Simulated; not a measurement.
# MgCN2: energies, forces and stress near the listed structure

A set of self-consistent runs on MgCN2 under distortions that keep the symmetry, to map its energy surface near the listed cell.

Method: DFT PBEsol, scalar-relativistic, plane waves, PAW.

1 further run of the same task is left out (it didn't finish).

## (1) The starting structure

It takes space group R-3m (No. 166, trigonal). The conventional cell has a = 3.260 Å, b = 3.260 Å, c = 14.147 Å, α = 90.00°, β = 90.00°, γ = 120.00°. Mg (site symmetry -3m) is surrounded by 6 N at 2.20 Å. C (site symmetry -3m) has 2 N at 1.23 Å as nearest neighbours. N (site symmetry 3m) has 1 C at 1.23 Å as nearest neighbours.

As a file:

```cif
data_structure
_symmetry_space_group_name_H-M 'R-3m:H'
_symmetry_Int_Tables_number 166
_cell_length_a 3.2601
_cell_length_b 3.2601
_cell_length_c 14.1470
_cell_angle_alpha 90.000
_cell_angle_beta 90.000
_cell_angle_gamma 120.000
_cell_volume 130.21
loop_
_atom_site_label
_atom_site_type_symbol
_atom_site_symmetry_multiplicity
_atom_site_Wyckoff_symbol
_atom_site_fract_x
_atom_site_fract_y
_atom_site_fract_z
_atom_site_occupancy
Mg1 Mg 3 a 0.00000 0.00000 0.00000 1
C1 C 3 b 0.33333 0.66667 0.16667 1
N1 N 6 c 0.33333 0.66667 0.08007 1
```

The structure comes from the Materials Project (structure only).

## (2) Reference: the cell as listed

The input, input.yaml:

```yaml
crystal:
  lattice:
    - [1.6300445796, 0.9411066768, 4.71567618]
    - [-1.6300445796, 0.9411066768, 4.71567618]
    - [0.0, -1.8822133536, 4.71567618]
  atoms:
    - { symbol: Mg, position: [0.0, 0.0, 0.0] }
    - { symbol: C, position: [0.5, 0.5, 0.5] }
    - { symbol: "N", position: [0.41340268, 0.41340268, 0.41340268] }
    - { symbol: "N", position: [0.58659732, 0.58659732, 0.58659732] }
basis:
  ecutwfc: 420
kpoints:
  mp_grid: { grid: [9, 9, 9] }
hamiltonian:
  xc: pbesol
scf:
  occupations: { method: gaussian, width: 0.02 }
output:
  forces: true
  stress: true
  eigenvalues: true
  populations: true
  write_density: true
  write_potential: true
  elf: true
  volumetric_format: npy
```

The run is started by

```sh
dft run input.yaml --threads 1 --pin off --max-ram 1331MiB --backend cpu --events-out ev --progress --plain --runs-dir out
```

Log, cut to the lines that bear on the results:

```text
Warning: RAYON_NUM_THREADS=1 ignored (pool sized by the plan → 1); use --threads N
[...]
Pseudopotentials: kind: paw
Pseudopotential: Mg, paw, valence charge 10, recommended cutoff 420 eV (normal), Mg.paw
Pseudopotential: C, paw, valence charge 4, recommended cutoff 420 eV (normal), C.paw
Pseudopotential: N, paw, valence charge 5, recommended cutoff 420 eV (normal), N.paw
Functional definition: PBEsol
[...]
Crystal: 4 atoms, lattice volume = 43.404 Å³
Basis set: ecut = 420 eV, 861 PW (Γ), FFT grids on a1−a2, a2, −a2+a3, exchange–correlation on 48×72×48 points (8 copies of the dense FFT grid, shifted against one another)
Bands: 16, of which v1, the nominal top of the filled ones, is band 12 counted from 1 (11 counted from 0)
Symmetry: 12 space group operations
Space group: R-3m (ITA 166), of the structure as read, at distance tolerance 3.5e-5 Å
k-points: 85 of 729
[...]
SCF iter   1: F=—  HF=-2918.317814 eV  |F-HF|=—  |Δ(HF+E_count)|=         —  Δρ=7.56e-3  dr2=2.73e-2  ethr=1.77e-3  ⟨swp⟩=6.1  Hψ=7199  notcnv=0
[...]
SCF iter   7: F=-2918.310292 eV  HF=-2918.310292 eV  |F-HF|=1.57e-9  |Δ(HF+E_count)|=   7.35e-8  Δρ=2.51e-6  dr2=8.69e-10  ethr=1.19e-10  ⟨swp⟩=6.1  Hψ=7841  notcnv=0
[...]
SCF converged after 7 iterations
Free energy (F): -2918.310292 eV
[...]
E sigma→0 (E₀):  -2918.310292 eV
Fermi energy:    7.459270 eV
[...]
--- Forces (eV/Å), atoms counted from 1 ---
  atom   1  Mg    -0.00000000     0.00000000    -0.00000000
  atom   2  C      0.00000000     0.00000000     0.00000000
  atom   3  N      0.00000000     0.00000000    -0.38729188
  atom   4  N     -0.00000000    -0.00000000     0.38729188
[...]
--- Stress (GPa, compression-positive) ---
       -0.134413       0.000000       0.000000
        0.000000      -0.134413      -0.000000
        0.000000      -0.000000       2.997054
  P = ⅓ Tr σ = 0.9094 GPa (9.094 kbar)
--- Band table (eV; the first three rows and the last of 85) ---
  k-point 0: bands = ["-67.8493", "-34.8111", "-34.7802", "-34.7802", "-12.8036", "-10.4731", "-2.5881", "1.8034", "1.8604", "1.8604", "5.0575", "5.0575", "9.7008", "12.8003", "12.8003", "13.4390"]
[...]
--- Löwdin populations: 4 sites ---
  site symbol       q [e]
     0     Mg      8.4271
     1      C      3.6979
     2      N      5.8343
     3      N      5.8343
  spilling = 0.008600 (of n_electrons = 24.000000)
```

Run time: 8.6 s. Hardware: 1 thread of an Arm CPU, shared host; peak memory 0.36 GiB.

Site by site:

| atom | Löwdin electrons |
| --- | --- |
| Mg1 | 8.43 |
| C2 | 3.70 |
| N3 | 5.83 |
| N4 | 5.83 |

The Löwdin counts miss 0.21 of the 24 electrons, which the atomic orbitals do not span, so they are no charges.

## (3) Changing settings: dispersion d4, occupations.method tetrahedron_uncorrected, width left out

Changes to input.yaml since step 2:

```diff
@@ -16,12 +16,8 @@
   xc: pbesol
+  dispersion: d4
 scf:
-  occupations: { method: gaussian, width: 0.02 }
+  occupations: { method: tetrahedron_uncorrected }
 output:
   forces: true
+  eigenvalues: true
   stress: true
-  eigenvalues: true
-  populations: true
-  write_density: true
-  write_potential: true
-  elf: true
-  volumetric_format: npy
```

The run is started by

```sh
dft run input.yaml --threads 1 --pin off --max-ram 1331MiB --backend cpu --events-out ev --progress --plain --runs-dir out
```

Log, cut to the lines that bear on the results:

```text
Warning: RAYON_NUM_THREADS=1 ignored (pool sized by the plan → 1); use --threads N
[...]
Pseudopotentials: kind: paw
Pseudopotential: Mg, paw, valence charge 10, recommended cutoff 420 eV (normal), Mg.paw
Pseudopotential: C, paw, valence charge 4, recommended cutoff 420 eV (normal), C.paw
Pseudopotential: N, paw, valence charge 5, recommended cutoff 420 eV (normal), N.paw
Functional definition: PBEsol
[...]
Crystal: 4 atoms, lattice volume = 43.404 Å³
Basis set: ecut = 420 eV, 861 PW (Γ), FFT grids on a1−a3, a2−a3, a3, exchange–correlation on 48×48×72 points (8 copies of the dense FFT grid, shifted against one another)
Bands: 16, of which v1, the nominal top of the filled ones, is band 12 counted from 1 (11 counted from 0)
Symmetry: 12 space group operations
Space group: R-3m (ITA 166), of the structure as read, at distance tolerance 3.5e-5 Å
k-points: 85 of 729
[...]
SCF iter   1: F=—  HF=-2918.664143 eV  |F-HF|=—  |Δ(HF+E_count)|=         —  Δρ=7.57e-3  dr2=2.72e-2  ethr=1.77e-3  ⟨swp⟩=6.2  Hψ=7186  notcnv=0
[...]
WARN: dispersion: an atom stands within reach of a switch of its C6 between two reference coordination numbers of its element: through that C6 alone, e_disp changes by 0.025 eV or more while the distances to its neighbours run over a stretch of 0.05 Å that contains this geometry (sites [...]
SCF converged after 7 iterations
Free energy (F): -2918.656729 eV
[...]
E sigma→0 (E₀):  -2918.656729 eV
Fermi energy:    5.557846 eV
[...]
--- Forces (eV/Å), atoms counted from 1 ---
  atom   1  Mg    -0.00000000     0.00000000    -0.00000000
  atom   2  C      0.00000000     0.00000000     0.00000000
  atom   3  N      0.00000000     0.00000000    -0.39960932
  atom   4  N     -0.00000000    -0.00000000     0.39960932
[...]
--- Stress (GPa, compression-positive) ---
       -1.339973       0.000000       0.000000
        0.000000      -1.339973      -0.000000
        0.000000      -0.000000       1.880093
  P = ⅓ Tr σ = -0.2666 GPa (-2.666 kbar)
--- Band table (eV; the first three rows and the last of 85) ---
  k-point 0: bands = ["-67.8493", "-34.8111", "-34.7802", "-34.7802", "-12.8036", "-10.4731", "-2.5881", "1.8034", "1.8604", "1.8604", "5.0575", "5.0575", "9.7008", "12.8003", "12.8003", "13.4390"]
[...]
```

It took 6.7 s on 1 thread of an Arm CPU, shared host; peak memory 0.37 GiB.

| run | ending | energy change | pressure (GPa) | gap (eV) | force (eV/Å) | cycles | time |
| --- | --- | --- | --- | --- | --- | --- | --- |
| step 2 | converged | 0 | 0.9 | 3.80 | 0.39 | 7 | 8.6 s |
| variant | converged | -86.6 meV/atom (σ→0) (offset of the dispersion model) | -0.3 | 3.80 | 0.40 | 7 | 6.7 s |

Changing the dispersion term and smearing moves the energy by -86.6 meV/atom (σ→0 values), and the pressure goes from 0.9 to -0.3 GPa.

## (4) A change within the space group

Against the listed cell: strain xx, yy, zz, yz, xz, xy = -1.4, -1.4, -2.9, +0.0, +0.0, +0.0 %; atoms moved by 0.25 Å root mean square, at most 0.35 Å.

The input, input.yaml:

```yaml
crystal:
  lattice:
    - [1.6076314666, 0.92816646, 4.5801004898]
    - [-1.6076314666, 0.92816646, 4.5801004898]
    - [0.0, -1.85633292, 4.5801004898]
  atoms:
    - { symbol: Mg, position: [0.0, 0.0, 0.0] }
    - { symbol: C, position: [0.5, 0.5, 0.5] }
    - { symbol: "N", position: [0.3884113265, 0.3884113265, 0.3884113265] }
    - { symbol: "N", position: [0.6115886735, 0.6115886735, 0.6115886735] }
basis:
  ecutwfc: 420
kpoints:
  mp_grid: { grid: [9, 9, 9] }
hamiltonian:
  xc: pbesol
scf:
  occupations: { method: gaussian, width: 0.02 }
output:
  forces: true
  stress: true
  eigenvalues: true
```

The run is started by

```sh
dft run input.yaml --threads 1 --pin off --max-ram 1331MiB --backend cpu --events-out ev --progress --plain --runs-dir out
```

Log, cut to the lines that bear on the results:

```text
Warning: RAYON_NUM_THREADS=1 ignored (pool sized by the plan → 1); use --threads N
[...]
Pseudopotentials: kind: paw
Pseudopotential: Mg, paw, valence charge 10, recommended cutoff 420 eV (normal), Mg.paw
Pseudopotential: C, paw, valence charge 4, recommended cutoff 420 eV (normal), C.paw
Pseudopotential: N, paw, valence charge 5, recommended cutoff 420 eV (normal), N.paw
Functional definition: PBEsol
[...]
Crystal: 4 atoms, lattice volume = 41.005 Å³
Basis set: ecut = 420 eV, 831 PW (Γ), FFT grids on a1−a3, a2−a3, a3, exchange–correlation on 48×48×72 points (8 copies of the dense FFT grid, shifted against one another)
Bands: 16, of which v1, the nominal top of the filled ones, is band 12 counted from 1 (11 counted from 0)
Symmetry: 12 space group operations
Space group: R-3m (ITA 166), of the structure as read, at distance tolerance 3.4e-5 Å
k-points: 85 of 729
[...]
SCF iter   6: F=-2912.966348 eV  HF=-2912.966348 eV  |F-HF|=2.38e-9  |Δ(HF+E_count)|=   7.99e-8  Δρ=4.75e-6  dr2=4.56e-9  ethr=3.59e-10  ⟨swp⟩=2.7  Hψ=5213  notcnv=0
[...]
SCF converged after 6 iterations
Free energy (F): -2912.966348 eV
[...]
E sigma→0 (E₀):  -2912.966348 eV
Fermi energy:    6.995463 eV
[...]
--- Forces (eV/Å), atoms counted from 1 ---
  atom   1  Mg     0.00000000     0.00000000     0.00000000
  atom   2  C     -0.00000000     0.00000000     0.00000000
  atom   3  N     -0.00000000     0.00000000    12.31572306
  atom   4  N      0.00000000     0.00000000   -12.31572306
[...]
--- Stress (GPa, compression-positive) ---
       31.451681       0.000000       0.000000
        0.000000      31.451681      -0.000000
        0.000000      -0.000000     -87.115979
  P = ⅓ Tr σ = -8.0709 GPa (-80.709 kbar)
--- Band table (eV; the first three rows and the last of 85) ---
  k-point 0: bands = ["-66.2011", "-33.1885", "-33.1408", "-33.1408", "-10.6232", "-7.5069", "-3.2328", "3.8850", "4.4803", "4.4803", "4.6105", "4.6105", "8.9608", "10.3749", "10.3749", "13.7474"]
[...]
```

Run time: 5 s. Hardware: 1 thread of an Arm CPU, shared host; peak memory 0.37 GiB.

## (5) A change within the space group

Against the listed cell: strain xx, yy, zz, yz, xz, xy = -0.4, -0.4, +8.6, +0.0, +0.0, +0.0 %; atoms moved by 0.06 Å root mean square, at most 0.08 Å.

The input, input.yaml:

```yaml
crystal:
  lattice:
    - [1.6230679888, 0.9370787402, 5.1199039421]
    - [-1.6230679888, 0.9370787402, 5.1199039421]
    - [0.0, -1.8741574805, 5.1199039421]
  atoms:
    - { symbol: Mg, position: [0.0, 0.0, 0.0] }
    - { symbol: C, position: [0.5, 0.5, 0.5] }
    - { symbol: "N", position: [0.4194006048, 0.4194006048, 0.4194006048] }
    - { symbol: "N", position: [0.5805993952, 0.5805993952, 0.5805993952] }
basis:
  ecutwfc: 420
kpoints:
  mp_grid: { grid: [9, 9, 9] }
hamiltonian:
  xc: pbesol
scf:
  occupations: { method: gaussian, width: 0.02 }
output:
  forces: true
  stress: true
  eigenvalues: true
```

The run is started by

```sh
dft run input.yaml --threads 1 --pin off --max-ram 1331MiB --backend cpu --events-out ev --progress --plain --runs-dir out
```

Log, cut to the lines that bear on the results:

```text
Warning: RAYON_NUM_THREADS=1 ignored (pool sized by the plan → 1); use --threads N
[...]
Pseudopotentials: kind: paw
Pseudopotential: Mg, paw, valence charge 10, recommended cutoff 420 eV (normal), Mg.paw
Pseudopotential: C, paw, valence charge 4, recommended cutoff 420 eV (normal), C.paw
Pseudopotential: N, paw, valence charge 5, recommended cutoff 420 eV (normal), N.paw
Functional definition: PBEsol
[...]
Crystal: 4 atoms, lattice volume = 46.722 Å³
Basis set: ecut = 420 eV, 911 PW (Γ), FFT grids on a1−a3, a2−a3, a3, exchange–correlation on 48×48×80 points (8 copies of the dense FFT grid, shifted against one another)
Bands: 16, of which v1, the nominal top of the filled ones, is band 12 counted from 1 (11 counted from 0)
Symmetry: 12 space group operations
Space group: R-3m (ITA 166), of the structure as read, at distance tolerance 3.6e-5 Å
k-points: 85 of 729
[...]
SCF iter   6: F=-2917.968896 eV  HF=-2917.968896 eV  |F-HF|=4.32e-8  |Δ(HF+E_count)|=   2.84e-6  Δρ=9.74e-6  dr2=3.21e-8  ethr=4.17e-10  ⟨swp⟩=3.7  Hψ=5726  notcnv=0
[...]
SCF converged after 6 iterations
Free energy (F): -2917.968896 eV
[...]
E sigma→0 (E₀):  -2917.968896 eV
Fermi energy:    6.621498 eV
[...]
--- Forces (eV/Å), atoms counted from 1 ---
  atom   1  Mg     0.00000000     0.00000000     0.00000000
  atom   2  C      0.00000000    -0.00000000    -0.00000000
  atom   3  N      0.00000000     0.00000000    -0.47720938
  atom   4  N     -0.00000000    -0.00000000     0.47720938
[...]
--- Stress (GPa, compression-positive) ---
       -2.181369      -0.000000      -0.000000
        0.000000      -2.181369       0.000000
        0.000000       0.000000     -25.170039
  P = ⅓ Tr σ = -9.8443 GPa (-98.443 kbar)
--- Band table (eV; the first three rows and the last of 85) ---
  k-point 0: bands = ["-69.2272", "-36.1721", "-36.1721", "-36.1460", "-13.1167", "-10.9431", "-3.1075", "0.5219", "1.5272", "1.5272", "4.8030", "4.8030", "8.9659", "12.0587", "12.0587", "12.9178"]
[...]
```

It took 5.6 s on 1 thread of an Arm CPU, shared host; peak memory 0.37 GiB.

## (6) Changed: chi_scale 0.0

Changes to input.yaml since step 5:

```diff
@@ -18,5 +18,6 @@
   occupations: { method: gaussian, width: 0.02 }
+  initial_density: { chi_scale: 0.0 }
 output:
   forces: true
+  eigenvalues: true
   stress: true
-  eigenvalues: true
```

The run is started by

```sh
dft run input.yaml --threads 1 --pin off --max-ram 1331MiB --backend cpu --events-out ev --progress --plain --runs-dir out
```

Log, cut to the lines that bear on the results:

```text
Warning: RAYON_NUM_THREADS=1 ignored (pool sized by the plan → 1); use --threads N
[...]
Pseudopotentials: kind: paw
Pseudopotential: Mg, paw, valence charge 10, recommended cutoff 420 eV (normal), Mg.paw
Pseudopotential: C, paw, valence charge 4, recommended cutoff 420 eV (normal), C.paw
Pseudopotential: N, paw, valence charge 5, recommended cutoff 420 eV (normal), N.paw
Functional definition: PBEsol
[...]
Crystal: 4 atoms, lattice volume = 46.722 Å³
Basis set: ecut = 420 eV, 911 PW (Γ), FFT grids on a1−a3, a2−a3, a3, exchange–correlation on 48×48×80 points (8 copies of the dense FFT grid, shifted against one another)
Bands: 16, of which v1, the nominal top of the filled ones, is band 12 counted from 1 (11 counted from 0)
Symmetry: 12 space group operations
Space group: R-3m (ITA 166), of the structure as read, at distance tolerance 3.6e-5 Å
k-points: 85 of 729
[...]
SCF iter   7: F=-2917.968896 eV  HF=-2917.968896 eV  |F-HF|=1.71e-9  |Δ(HF+E_count)|=   2.81e-8  Δρ=5.92e-6  dr2=8.71e-9  ethr=4.17e-10  ⟨swp⟩=6.2  Hψ=6985  notcnv=0
[...]
SCF converged after 7 iterations
Free energy (F): -2917.968896 eV
[...]
E sigma→0 (E₀):  -2917.968896 eV
Fermi energy:    6.621370 eV
[...]
--- Forces (eV/Å), atoms counted from 1 ---
  atom   1  Mg     0.00000000     0.00000000     0.00000000
  atom   2  C     -0.00000000     0.00000000     0.00000000
  atom   3  N      0.00000000     0.00000000    -0.47703417
  atom   4  N      0.00000000    -0.00000000     0.47703417
[...]
--- Stress (GPa, compression-positive) ---
       -2.181311       0.000000       0.000000
        0.000000      -2.181311       0.000000
        0.000000       0.000000     -25.171459
  P = ⅓ Tr σ = -9.8447 GPa (-98.447 kbar)
--- Band table (eV; the first three rows and the last of 85) ---
  k-point 0: bands = ["-69.2275", "-36.1724", "-36.1724", "-36.1463", "-13.1168", "-10.9432", "-3.1077", "0.5218", "1.5271", "1.5271", "4.8029", "4.8029", "8.9657", "12.0585", "12.0585", "12.9177"]
[...]
```

Wall time 6.1 s (1 thread of an Arm CPU, shared host); peak memory 0.35 GiB.

| run | ending | energy change | pressure (GPa) | gap (eV) | force (eV/Å) | cycles | time |
| --- | --- | --- | --- | --- | --- | --- | --- |
| step 5 | converged | 0 | -9.8 | 3.08 | 0.48 | 6 | 5.6 s |
| variant | converged | 0.0 meV/atom | -9.8 | 3.08 | 0.48 | 7 | 6.1 s |

Same state: the changed start leaves the energy within 0.5 meV/atom. Cost: 7 SCF cycles against 6.

## (7) All points side by side

```
step                             case  energy (meV/atom)  pressure (GPa)  largest force (eV/Å)  gap on the mesh (eV)
                          listed cell                  0             0.9                  0.39                  3.80
   4  a change within the space group            +1336.0            -8.1                 12.32                  1.26
   5  a change within the space group              +85.3            -9.8                  0.48                  3.08
```

Energies are counted from the listed cell, with the smearing taken to zero. 

**Reading.** At the listed geometry the pressure is 0.9 GPa and the largest force 0.39 eV/Å: not this functional's equilibrium. No comparable point lies below the listed cell. The costliest is step 4, at 1336 meV/atom. Among the distorted cells of the listed formula and level the largest force, 12.32 eV/Å, comes in step 4, shared by 2 atoms. Among the distorted cells of the listed formula and level the gap runs from 1.26 eV to 3.08 eV.

These are semilocal Kohn-Sham gaps, which aren't the measured quantity. Such gaps usually fall short of the measured ones.
